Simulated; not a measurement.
# HfO2: properties at the relaxed cell

Aim: for HfO2, compute bands, density of states and charges and locate the band edges and the effective masses.

Method: DFT r2SCAN, scalar-relativistic, plane waves, PAW.

2 further runs of the same task are left out: 2 set aside as unsound or not needed. Runs told in other sessions of the task aren't counted.

**The experiment to reproduce.**

“Temperature dependence of self-trapped exciton luminescence in nanostructured hafnia powder”, 2021, arxiv:2112.02602 quotes, for a bulk crystal of HfO2: band gap 5.54 eV (indirect).

How close the calculation comes is told below.

**1. Starting point**

It takes space group P2_1/c (No. 14, monoclinic). The conventional cell has a = 5.114 Å, b = 5.182 Å, c = 5.295 Å, α = 90.00°, β = 99.46°, γ = 90.00°. Hf (site symmetry 1) is surrounded by 7 O at 2.04 to 2.25 Å. O (site symmetry 1) is surrounded by 4 Hf at 2.14 to 2.25 Å. O (site symmetry 1) has 3 Hf at 2.04 to 2.14 Å in its first shell of neighbours.

Structure file:

```cif
data_structure
_symmetry_space_group_name_H-M 'P 1'
_symmetry_Int_Tables_number 1
_cell_length_a 5.1142
_cell_length_b 5.1817
_cell_length_c 5.2955
_cell_angle_alpha 90.000
_cell_angle_beta 99.465
_cell_angle_gamma 90.000
_cell_volume 138.42
loop_
_atom_site_label
_atom_site_type_symbol
_atom_site_fract_x
_atom_site_fract_y
_atom_site_fract_z
_atom_site_occupancy
Hf1 Hf 0.27620 0.04183 0.20821 1
Hf2 Hf 0.72380 0.54183 0.29179 1
Hf3 Hf 0.72380 0.95817 0.79179 1
Hf4 Hf 0.27620 0.45817 0.70821 1
O1 O 0.44795 0.75765 0.47850 1
O2 O 0.55205 0.25765 0.02150 1
O3 O 0.55205 0.24235 0.52150 1
O4 O 0.44795 0.74235 0.97850 1
O5 O 0.07006 0.33377 0.34402 1
O6 O 0.92994 0.83377 0.15598 1
O7 O 0.92994 0.66623 0.65598 1
O8 O 0.07006 0.16623 0.84402 1
```

This cell was relaxed beforehand with the same method: volume 11.54 Å³/atom, gap on the mesh 4.59 eV.

**2. Static run: bands, density of states and charges**

Input file input.yaml:

```yaml
crystal:
  lattice:
    - [5.1141923542, 0.0, -0.006249691]
    - [0.0, 5.1817225196, 0.0]
    - [-0.8643909952, 0.0, 5.2244556562]
  atoms:
    - { symbol: Hf, position: [0.2761998701, 0.0418318844, 0.208210184] }
    - { symbol: Hf, position: [0.7238001299, 0.5418318844, 0.291789816] }
    - { symbol: Hf, position: [0.7238001299, 0.9581681156, 0.791789816] }
    - { symbol: Hf, position: [0.2761998701, 0.4581681156, 0.708210184] }
    - { symbol: O, position: [0.4479533928, 0.7576521439, 0.4784979932] }
    - { symbol: O, position: [0.5520466072, 0.2576521439, 0.0215020068] }
    - { symbol: O, position: [0.5520466072, 0.2423478561, 0.5215020068] }
    - { symbol: O, position: [0.4479533928, 0.7423478561, 0.9784979932] }
    - { symbol: O, position: [0.0700607267, 0.3337739746, 0.344020987] }
    - { symbol: O, position: [0.9299392733, 0.8337739746, 0.155979013] }
    - { symbol: O, position: [0.9299392733, 0.6662260254, 0.655979013] }
    - { symbol: O, position: [0.0700607267, 0.1662260254, 0.844020987] }
basis:
  ecutwfc: 500
kpoints:
  mp_grid: { grid: [6, 6, 6] }
  band_path:
    path:
      - [0.0, 0.0, 0.0]
      - [0.0, 0.5, 0.0]
      - [0.0, 0.5, 0.5]
      - [0.0, 0.0, 0.5]
      - [0.0, 0.0, 0.0]
      - [-0.5, 0.0, 0.5]
      - [-0.5, 0.5, 0.5]
      - [0.0, 0.5, 0.0]
      - [-0.5, 0.5, 0.0]
      - [-0.5, 0.0, 0.0]
      - [0.0, 0.0, 0.0]
    npoints: 10
hamiltonian:
  xc: r2scan
scf:
  occupations: { method: gaussian, width: 0.02 }
  n_extra_bands: 30
output:
  forces: true
  stress: true
  eigenvalues: true
  populations: true
  dos: { projected: true, de: 0.02, nscf_kmesh: { grid: [9, 9, 9] } }
  bader: false
  write_density: true
  write_potential: true
  elf: true
  volumetric_format: npy
```

Launch:

```
$ dft run input.yaml --threads 4 --pin off --max-ram 10240MiB --backend cpu --events-out ev --progress --plain --runs-dir out
```

What it wrote:

```text
Warning: RAYON_NUM_THREADS=4 ignored (pool sized by the plan → 4); use --threads N
scf.n_extra_bands = 30 over 76 filled bands (N_el = 152.0): the run solves 106 bands
Engine: dft, x86_64-unknown-linux-gnu
Pseudopotentials: kind: paw
Pseudopotential: Hf, paw, valence charge 26, recommended cutoff 500 eV (meta_gga), Hf.paw
Pseudopotential: O, paw, valence charge 6, recommended cutoff 500 eV (meta_gga), O.paw
Functional definition: r2SCAN
  parameter k0 = 0.174
  parameter k1 = 0.065
  parameter a1 = 4.9479
  exchange = r2scan_x(k0 = k0, k1 = k1, a1 = a1)
  correlation = r2scan_c
Crystal: 12 atoms, lattice volume = 138.422 Å³
Basis set: ecut = 500 eV, 3535 PW (Γ), exchange–correlation on 160×160×160 points (64 copies of the dense FFT grid, shifted against one another)
Bands: 106, of which v1, the nominal top of the filled ones, is band 76 counted from 1 (75 counted from 0)
Symmetry: 4 space group operations
Space group: P21/c (ITA 14), of the structure as read, at distance tolerance 5.2e-5 Å
k-points: 80 of 216
Non-local potential: Hf, projectors of the file, l = 0: 3, l = 1: 2, l = 2: 2, l = 3: 3
Non-local potential: O, projectors of the file, l = 0: 2, l = 1: 2, l = 2: 1
PAW form: soft (Blöchl's): semilocal exchange-correlation on the pseudo side does not see the compensation charge
PAW frozen core: Hf, regenerated for the run's functional (the file was generated under x = pbe(κ = 0.804, μ = 0.2195149727645171), c = pbe(β = 0.06672455060314922))
PAW frozen core: O, regenerated for the run's functional (the file was generated under x = pbe(κ = 0.804, μ = 0.2195149727645171), c = pbe(β = 0.06672455060314922))
PAW one-centre angular grid: Hf, 974 points (default); XC on 160 Gauss nodes
PAW one-centre angular grid: O, 302 points (default); XC on 160 Gauss nodes
Initial density: superposition of atomic densities (neutral atoms: chi_scale 0, normalization atom), corrected by the library's trained network
Initial wavefunctions: pseudopotential atomic-orbital guess
Functional: x = r2scan, c = r2scan; τ floored in thin density (d = 2e-4 eV/Å³)
SCF iter   1: F=—  HF=-67505.538254 eV  |F-HF|=—  |Δ(HF+E_count)|=         —  Δρ=1.06e-2  dr2=1.21e-1  dr2_τ=8.20e-1  ethr=1.77e-3  ⟨swp⟩=5.9  Hψ=28178  notcnv=0  defer=1095
preconditioner: auto → Resta (q_TF=auto, 2.771 Å⁻¹)  ε∞=4.0  [insulator: Δε(μ)=4.757 eV  Ē_g=21.900 eV  σ=0.020 eV  W_gap=1.00  n_scr=52 (ndim 8)  ℏωp=37.9 eV  f_vac=0.076  D(μ)=0.00/eV (n_scr^D=0)  ε∞_Penn≈4.0]
SCF iter   2: F=—  HF=-67505.738396 eV  |F-HF|=—  |Δ(HF+E_count)|=   2.00e-1  Δρ=5.47e-3  dr2=2.90e-2  dr2_τ=5.29e-3  ethr=7.94e-5  ⟨swp⟩=2.0  Hψ=16332  notcnv=0  defer=1908
SCF iter   3: F=—  HF=-67505.736262 eV  |F-HF|=—  |Δ(HF+E_count)|=   2.13e-3  Δρ=3.40e-3  dr2=6.45e-3  dr2_τ=1.56e-3  ethr=1.91e-5  ⟨swp⟩=2.0  Hψ=11224  notcnv=0  defer=1908
SCF iter   4: F=—  HF=-67505.736547 eV  |F-HF|=—  |Δ(HF+E_count)|=   2.85e-4  Δρ=8.43e-4  dr2=7.30e-4  dr2_τ=1.47e-4  ethr=4.24e-6  ⟨swp⟩=2.0  Hψ=9447  notcnv=0  defer=1908
SCF iter   5: F=—  HF=-67505.736604 eV  |F-HF|=—  |Δ(HF+E_count)|=   5.72e-5  Δρ=1.79e-4  dr2=2.05e-5  dr2_τ=5.10e-6  ethr=4.80e-7  ⟨swp⟩=2.0  Hψ=12332  notcnv=0  defer=1908
SCF iter   6: F=—  HF=-67505.736611 eV  |F-HF|=—  |Δ(HF+E_count)|=   7.02e-6  Δρ=7.93e-5  dr2=7.43e-6  dr2_τ=1.23e-6  ethr=1.35e-8  ⟨swp⟩=2.0  Hψ=11889  notcnv=0  defer=1908
SCF iter   7: F=—  HF=-67505.736610 eV  |F-HF|=—  |Δ(HF+E_count)|=   5.04e-7  Δρ=1.50e-5  dr2=2.86e-7  dr2_τ=4.05e-8  ethr=4.89e-9  ⟨swp⟩=2.0  Hψ=11372  notcnv=0  defer=1908
SCF iter   8: F=-67505.736610 eV  HF=-67505.736611 eV  |F-HF|=4.83e-8  |Δ(HF+E_count)|=   4.16e-8  Δρ=8.26e-6  dr2=9.29e-8  dr2_τ=8.85e-9  ethr=6.58e-11  ⟨swp⟩=14.2  Hψ=61706  notcnv=0
SCF 1 converged in 8 iterations: F = -67505.736610 eV  dr2 = 9.29e-8
NSCF: frozen V_eff on 101 k-points
NSCF: frozen V_eff on 205 k-points
SCF converged after 8 iterations
Free energy (F): -67505.736610 eV
Harris-Foulkes:  -67505.736611 eV  (|F-HF|=4.83e-8)
Internal energy: -67505.736610 eV  (E = F + TS)
E sigma→0 (E₀):  -67505.736610 eV
Fermi energy:    16.056125 eV
--- Per-component energies (eV) ---
  E_band       = -103.721418
  E_kinetic    = 3099.676207
  E_local      = -24604.389442  (includes V_loc(G=0)·N_el)
  E_nonlocal   = -4608.760511
  E_hartree    = 11262.077213
  E_xc         = -1723.860532
  E_vxc        = -2021.352947  (∫ρ·V_xc dr)
  E_paw        = -29087.678836  (= ΣΔE_a)
  E_vpaw       = 5396.018638  (= ΣTr[D̂ρ^β])
  E_aug_tail   = 0.008406  (compensation charges beyond the density's cutoff)
  E_vtau       = 110.920120  (kinetic-family band-sum trace: ∫τ·v_τ [+ j·A + Jᵃ·Aᵃ] dr)
  E_ewald      = -21843.839675
  E_core_change = 1.030560  (= ΣΔE_core)
  E_smearing   = -0.000000  (= −TS)
  E_closure    = 0.000000  (closes the sum)
  Σ components = -67505.736610   (vs F -67505.736610, Δ=0.00e0)
--- Forces (eV/Å), atoms counted from 1 ---
  atom   1  Hf     0.00113811     0.00045657     0.00107830
  atom   2  Hf    -0.00113811     0.00045657    -0.00107830
  atom   3  Hf    -0.00113811    -0.00045657    -0.00107830
  atom   4  Hf     0.00113811    -0.00045657     0.00107830
  atom   5  O      0.00058521     0.00173351     0.00001025
  atom   6  O     -0.00058521     0.00173351    -0.00001025
  atom   7  O     -0.00058521    -0.00173351    -0.00001025
  atom   8  O      0.00058521    -0.00173351     0.00001025
  atom   9  O      0.00017102    -0.00030097     0.00029809
  atom  10  O     -0.00017102    -0.00030097    -0.00029809
  atom  11  O     -0.00017102     0.00030097    -0.00029809
  atom  12  O      0.00017102     0.00030097     0.00029809
  max |Σ_I F_I| component: 0.00e0 eV/Å
--- Stress (GPa, compression-positive) ---
       -0.017616       0.000000      -0.006588
        0.000000      -0.022751       0.000000
       -0.006592       0.000000      -0.022006
  P = ⅓ Tr σ = -0.0208 GPa (-0.208 kbar)
--- Band table (eV; the first three rows and the last of 80) ---
  k-point 0: bands = ["-48.1678", "-48.1470", "-48.1438", "-48.1432", "-16.5997", "-16.5677", "-16.5446", "-16.3415", "-16.2677", "-16.2244", "-16.2005", "-16.1617", "-16.1303", "-16.1289", "-16.0733", "-16.0207", "-5.3345", "-4.0416", "-3.8794", "-3.8681", "-3.3565", "-3.3428", "-3.2074", "-3.1120", "3.4635", "3.4748", "3.4778", "3.4778", "3.4846", "3.4869", "3.4975", "3.4978", "3.5002", "3.5029", "3.5052", "3.5086", "3.5089", "3.5093", "3.5136", "3.5156", "3.5219", "3.5222", "3.5268", "3.5287", "3.5290", "3.5382", "3.5393", "3.5490", "3.5532", "3.5700", "3.5791", "3.6073", "8.2492", "8.3358", "8.8777", "9.0414", "9.1313", "9.5040", "10.2974", "10.5730", "10.7411", "10.9421", "10.9733", "11.1482", "11.6768", "11.8172", "11.8415", "11.8882", "12.0737", "12.5888", "12.6152", "12.7383", "13.2088", "13.2366", "13.5537", "13.7593", "18.8018", "19.4111", "19.4807", "19.8344", "20.0139", "20.2053", "20.6250", "20.6722", "20.8369", "21.0207", "21.5759", "21.7420", "21.9599", "22.3227", "22.6814", "23.1769", "23.2262", "23.7328", "24.5953", "24.7901", "25.2764", "26.8736", "26.9170", "27.1663", "28.0152", "28.3214", "29.0738", "29.1445", "29.3300", "29.5697"]
  k-point 1: bands = ["-48.1664", "-48.1481", "-48.1438", "-48.1435", "-16.5810", "-16.5385", "-16.5301", "-16.3603", "-16.2893", "-16.2141", "-16.1983", "-16.1776", "-16.1323", "-16.1217", "-16.0778", "-16.0484", "-5.2266", "-4.0132", "-3.9155", "-3.8589", "-3.4328", "-3.3330", "-3.2524", "-3.1272", "3.4627", "3.4732", "3.4753", "3.4801", "3.4830", "3.4876", "3.4979", "3.4988", "3.5013", "3.5040", "3.5045", "3.5059", "3.5074", "3.5123", "3.5127", "3.5188", "3.5212", "3.5216", "3.5243", "3.5287", "3.5312", "3.5333", "3.5447", "3.5479", "3.5549", "3.5692", "3.5772", "3.6014", "8.3249", "8.4785", "9.0650", "9.0837", "9.2581", "9.5613", "10.1807", "10.5044", "10.6067", "10.8172", "11.0879", "11.2183", "11.4772", "11.6645", "11.9115", "12.0197", "12.0972", "12.4092", "12.5045", "12.8476", "13.0152", "13.2009", "13.4550", "13.6678", "18.8400", "19.3024", "19.4067", "19.9428", "20.1160", "20.2160", "20.7773", "20.8055", "20.9332", "21.1399", "21.4338", "21.7509", "22.1488", "22.3724", "22.6040", "23.2151", "23.2333", "23.7752", "24.4350", "24.8104", "25.1884", "26.1983", "27.1799", "27.2629", "28.2884", "28.3319", "28.9693", "29.1492", "29.2914", "29.8208"]
  k-point 2: bands = ["-48.1624", "-48.1517", "-48.1439", "-48.1439", "-16.5280", "-16.4930", "-16.4629", "-16.3924", "-16.3589", "-16.2346", "-16.1836", "-16.1823", "-16.1446", "-16.1160", "-16.1014", "-16.0893", "-4.9302", "-4.1278", "-3.9414", "-3.8519", "-3.4609", "-3.3477", "-3.3461", "-3.1877", "3.4615", "3.4664", "3.4786", "3.4809", "3.4828", "3.4903", "3.4929", "3.4977", "3.5011", "3.5039", "3.5048", "3.5077", "3.5096", "3.5102", "3.5130", "3.5158", "3.5197", "3.5226", "3.5248", "3.5252", "3.5363", "3.5379", "3.5467", "3.5516", "3.5581", "3.5666", "3.5723", "3.5856", "8.5619", "8.8814", "9.1156", "9.3472", "9.7050", "9.8455", "9.8675", "10.1426", "10.2810", "10.8861", "11.0884", "11.1807", "11.3631", "11.4560", "11.7239", "11.9200", "12.1836", "12.3203", "12.4095", "12.7124", "12.9795", "13.1555", "13.2299", "13.4278", "18.9204", "19.1385", "19.4452", "19.7310", "20.2927", "20.4082", "20.9010", "20.9813", "21.1803", "21.2737", "21.6601", "21.8205", "22.1749", "22.5323", "22.7975", "23.2108", "23.2519", "23.8776", "24.0337", "24.7385", "25.0447", "25.2601", "27.3455", "28.0676", "28.0898", "28.3847", "28.7252", "29.0438", "29.5264", "30.3619"]
  k-point 79: bands = ["-48.1535", "-48.1535", "-48.1474", "-48.1474", "-16.5733", "-16.5733", "-16.5436", "-16.5436", "-16.1994", "-16.1994", "-16.1313", "-16.1313", "-16.1275", "-16.1275", "-16.0648", "-16.0648", "-4.4705", "-4.4705", "-4.1576", "-4.1576", "-3.2583", "-3.2583", "-3.2100", "-3.2100", "3.4730", "3.4730", "3.4809", "3.4809", "3.4889", "3.4889", "3.4913", "3.4913", "3.5068", "3.5068", "3.5072", "3.5072", "3.5108", "3.5108", "3.5160", "3.5160", "3.5207", "3.5207", "3.5211", "3.5211", "3.5318", "3.5318", "3.5442", "3.5442", "3.5558", "3.5558", "3.5711", "3.5711", "9.1993", "9.1993", "9.4360", "9.4360", "9.7682", "9.7682", "10.1256", "10.1256", "10.8767", "10.8767", "10.9595", "10.9595", "11.3967", "11.3967", "11.4310", "11.4310", "12.1440", "12.1440", "12.5352", "12.5352", "12.6794", "12.6794", "13.0143", "13.0143", "18.8526", "18.8526", "19.5582", "19.5582", "19.9756", "19.9756", "20.3957", "20.3957", "21.3383", "21.3383", "21.3957", "21.3957", "22.6213", "22.6213", "23.5323", "23.5323", "24.2779", "24.2779", "24.7446", "24.7446", "25.6638", "25.6638", "26.0819", "26.0819", "27.2116", "27.2116", "27.6956", "27.6956", "30.9868", "30.9868"]
--- Löwdin populations: 12 sites ---
  site symbol       q [e]
     0     Hf     24.4901
     1     Hf     24.4901
     2     Hf     24.4901
     3     Hf     24.4901
     4      O      6.7275
     5      O      6.7275
     6      O      6.7275
     7      O      6.7275
     8      O      6.6840
     9      O      6.6840
    10      O      6.6840
    11      O      6.6840
  spilling = 0.002590 (of n_electrons = 152.000000)
```

Wall time 3.2 min (4 threads of Intel Xeon at 2.50GHz (Skylake/Cascade Lake), shared host); peak memory 2.6 GiB.

By site:

| atom | Löwdin electrons |
| --- | --- |
| Hf1 | 24.49 |
| Hf2 | 24.49 |
| Hf3 | 24.49 |
| Hf4 | 24.49 |
| O5 | 6.73 |
| O6 | 6.73 |
| O7 | 6.73 |
| O8 | 6.73 |
| O9 | 6.68 |
| O10 | 6.68 |
| O11 | 6.68 |
| O12 | 6.68 |

The Löwdin counts miss 0.39 of the 152 electrons, which the atomic orbitals do not span, so they are no charges.

From bands.tsv, the levels nearest the gap at the path's corners, in eV from the valence-band top:

```
point  band 73  band 74  band 75  band 76  band 77  band 78  band 79  band 80
    Γ    -0.55    -0.52    -0.20     0.00     5.04     5.65     5.72     6.08
    Z    -0.84    -0.84    -0.47    -0.47     5.56     5.56     6.12     6.12
    D    -0.93    -0.93    -0.66    -0.66     5.48     5.48     5.67     5.67
    B    -0.88    -0.88    -0.50    -0.50     5.27     5.27     5.78     5.78
    Γ    -0.55    -0.52    -0.20     0.00     5.04     5.65     5.72     6.08
    A    -0.99    -0.99    -0.51    -0.51     4.90     4.90     6.06     6.06
    E    -1.08    -1.08    -0.74    -0.74     5.09     5.09     5.80     5.80
    Z    -0.84    -0.84    -0.47    -0.47     5.56     5.56     6.12     6.12
   C2    -0.96    -0.96    -0.62    -0.62     5.28     5.28     5.79     5.79
   Y2    -0.75    -0.60    -0.45    -0.09     4.59     5.65     5.76     5.79
    Γ    -0.55    -0.52    -0.20     0.00     5.04     5.65     5.72     6.08
```

Highest filled and lowest empty level along the path:

```
distance (1/Å)  highest filled (eV)  lowest empty (eV)
          0.00                 0.00               5.04
          0.24                -0.14               5.36
          0.48                -0.40               5.57
          0.73                -0.48               5.56
          0.97                -0.58               5.52
          1.21                -0.66               5.48
          1.45                -0.64               5.37
          1.69                -0.52               5.28
          1.93                -0.40               5.20
          2.17                -0.13               5.10
          2.42                 0.00               5.04
          2.73                -0.11               5.24
          3.05                -0.37               4.90
          3.33                -0.53               4.91
          3.57                -0.68               4.98
          3.81                -0.74               5.09
          4.13                -0.68               5.22
          4.45                -0.51               5.50
          4.73                -0.51               5.50
          4.98                -0.68               5.32
          5.23                -0.62               5.28
          5.47                -0.44               4.99
          5.71                -0.14               4.65
          5.96                -0.08               4.65
          6.21                -0.03               5.12
          6.46                 0.00               5.04
```

States per cell in windows of 1 eV, from dos.tsv and pdos.tsv (zero at the valence-band top):

```
from  to  total  Hf 5d   O 2p
  -5  -4   9.75   2.31   6.92
  -4  -3   8.13   1.47   6.24
  -3  -2   9.03   1.16   7.43
  -2  -1  11.88   0.98  10.48
  -1   0   7.69   0.31   7.19
   0   1   0.02   0.00   0.02
   1   2   0.00   0.00   0.00
   2   3   0.00   0.00   0.00
   3   4   0.00   0.00   0.00
   4   5   0.64   0.54   0.07
   5   6   6.45   5.41   0.68
   6   7   7.69   6.22   0.91
   7   8   6.64   4.81   0.82
   8   9   6.81   4.51   0.90
   9  10   5.61   3.47   0.91
```

A further 105 or so states lie below the table's range.

Density in a lattice plane of the grid's cell (edges 5.11 and 5.30 Å, at 0.242 of the third edge), which holds O.

Ten even steps from ' ' (0.06 e/Å³) to '@' (7.01 e/Å³):
```
  ........          ..--++**++--..              
::--==--::..          ..::::....              ..
--++**==::..                                  ..
--==++--::..                                  ..
..::::....                                    ..
                                                
                        ....::..                
                      ..--++++==::              
                    ..--##@@@@**--..            
                    ..==%%@@%%++::              
  ......            ..--++**++--..              
..::--::..            ..::::....                
::====--::..                                  ..
::----::..                                    ..
..........                                      
                                                
                        ........                
                      ..--++++--..              
                    ..--##@@%%**::..            
                    ..==%%@@@@++::              
```
Columns run along the first of these edges and rows up along the second, over one cell in 24 and 20 even steps from the bottom left corner. Atoms in the plane (fractional): O at (0.55, 0.02), O at (0.55, 0.52).

ELF in the same plane.

Values, 12 rows by 12 columns:
```
0.80 0.80 0.78 0.35 0.15 0.70 0.82 0.81 0.68 0.19 0.08 0.59
0.80 0.74 0.77 0.31 0.07 0.26 0.48 0.38 0.14 0.04 0.19 0.73
0.80 0.80 0.56 0.15 0.08 0.06 0.11 0.16 0.12 0.05 0.14 0.64
0.49 0.40 0.14 0.10 0.08 0.26 0.70 0.78 0.69 0.27 0.05 0.26
0.06 0.08 0.07 0.05 0.16 0.72 0.77 0.68 0.82 0.55 0.06 0.03
0.44 0.60 0.51 0.15 0.27 0.78 0.59 0.51 0.81 0.52 0.05 0.14
0.79 0.81 0.76 0.30 0.15 0.71 0.82 0.81 0.69 0.20 0.07 0.55
0.82 0.78 0.75 0.24 0.06 0.22 0.49 0.38 0.13 0.04 0.18 0.70
0.79 0.78 0.44 0.16 0.12 0.06 0.10 0.15 0.13 0.05 0.12 0.60
0.41 0.32 0.12 0.15 0.12 0.23 0.66 0.75 0.67 0.28 0.05 0.22
0.06 0.08 0.07 0.06 0.14 0.70 0.77 0.68 0.81 0.55 0.06 0.03
0.51 0.67 0.55 0.16 0.25 0.78 0.58 0.51 0.82 0.51 0.05 0.15
```
Columns run along the first of these edges and rows up along the second, over one cell in 12 and 12 even steps from the bottom left corner. Atoms in the plane (fractional): O at (0.55, 0.02), O at (0.55, 0.52).

Both are smooth fields of the valence electrons: close to the nuclei they are not physical.

Maxima of ELF outside the ion cores: 0.84 in the shell around O, 0.6 Å from O.

**3. A run with other settings**

Changes to input.yaml since step 2:

```diff
@@ -22,16 +22,2 @@
   mp_grid: { grid: [6, 6, 6] }
-  band_path:
-    path:
-      - [0.0, 0.0, 0.0]
-      - [0.0, 0.5, 0.0]
-      - [0.0, 0.5, 0.5]
-      - [0.0, 0.0, 0.5]
-      - [0.0, 0.0, 0.0]
-      - [-0.5, 0.0, 0.5]
-      - [-0.5, 0.5, 0.5]
-      - [0.0, 0.5, 0.0]
-      - [-0.5, 0.5, 0.0]
-      - [-0.5, 0.0, 0.0]
-      - [0.0, 0.0, 0.0]
-    npoints: 10
 hamiltonian:
@@ -40,13 +26,7 @@
   occupations: { method: gaussian, width: 0.02 }
-  n_extra_bands: 30
+  mixing_beta: 60
+  max_iter: 75
 output:
   forces: true
+  eigenvalues: true
   stress: true
-  eigenvalues: true
-  populations: true
-  dos: { projected: true, de: 0.02, nscf_kmesh: { grid: [9, 9, 9] } }
-  bader: false
-  write_density: true
-  write_potential: true
-  elf: true
-  volumetric_format: npy
```

Launch:

```
$ dft run input.yaml --threads 4 --pin off --max-ram 10240MiB --backend cpu --events-out ev --progress --plain --runs-dir out
```

What it wrote:

```text
Error: YAML parse error: error: line 27 column 3: unknown field `mixing_beta`, expected one of max_iter, algorithm, n_extra_bands, self_checks, convergence, lower_state_search, omitted_lower_state_checks, lower_solution_reach, mixing, occupations, eigensolver, initial_density, exx
  --> <input>:27:3
   |
25 | scf:
26 |   occupations: { method: gaussian, width: 0.02 }
27 |   mixing_beta: 60
   |   ^ unknown field `mixing_beta`, expected one of max_iter, algorithm, n_extra_bands, self_checks, convergence, lower_state_search, omitted_lower_state_checks, lower_solution_reach, mixing, occupations, eigensolver, initial_density, exx
28 |   max_iter: 75
29 | output:
   |
```

Wall time 0.05 s (4 threads of Intel Xeon at 2.50GHz (Skylake/Cascade Lake), shared host); peak memory 0.026 GiB.

**4. Why it ended so**

The program refused the input before any cycle. It says: «line 27 column 3: unknown field `mixing_beta`, expected one of max_iter, algorithm, n_extra_bands, self_checks, convergence, ...»

In the input, scf.mixing_beta is 60. The input holds a keyword that this program doesn't have at that place; such names come from other codes or other sections.

Remedy: delete scf.mixing_beta.

[end of part 1 of 2]
